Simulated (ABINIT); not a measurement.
Input of an ABINIT 10.8.3 (patched build) run:

The input run.abi:

```
ndtset 2

pp_dirpath "./"
pseudos "Mo.LDA_PW-JTH.xml, N.LDA_PW-JTH.xml"

acell 9.9617008428 9.9617008428 9.9617008428
rprim
     0.2733149574     0.1577984642     0.9488933443
    -0.2733149574     0.1577984642     0.9488933443
     0.0000000000    -0.3155969284     0.9488933443
ntypat 2
znucl 42 7
natom 3
typat 1 1 2
xred
     0.7571085200     0.7571085200     0.7571085200
     0.2428914800     0.2428914800     0.2428914800
     0.0000000000     0.0000000000     0.0000000000

ecut 26.0
pawecutdg 48.0

ixc 7

occopt 3
tsmear 0.05 eV

nstep 100

iomode 3
prtwf 0
prteig 0
prtebands 0
prtden1 1

kptopt1 1
ngkpt1 11 11 11
nshiftk1 1
shiftk1 0.0 0.0 0.0
nband1 21
tolvrs1 1.0e-9

iscf2 -2
getden2 1
nband2 27
nbdbuf2 4
tolwfr2 1.0e-11
kptopt2 -2
ndivsm2 8
prteig2 1
prtvol2 -3
kptbounds2
     0.0000000000     0.0000000000     0.0000000000
     0.5000000000     0.0000000000     0.0000000000
     0.5000000000     0.1851032094    -0.1851032094
```

Potentials or basis: JTH PAW LDA v2.0.

The run is started by

```bash
$ abinit run.abi > log 2>&1
```

(1) What does it give for the pressure?

(2) Predict the band gap on the k mesh.

(3) What does it give for the largest force?

Answers

(1) -12.5 GPa.

(2) none (metal or under the smearing width).

(3) 0.378 eV/Å.

Run time: the LDA band structure behind this (3 atoms in its input) took 6.9 min on one thread of Arm Neoverse V2. The host was shared with other jobs, which can slow a run.
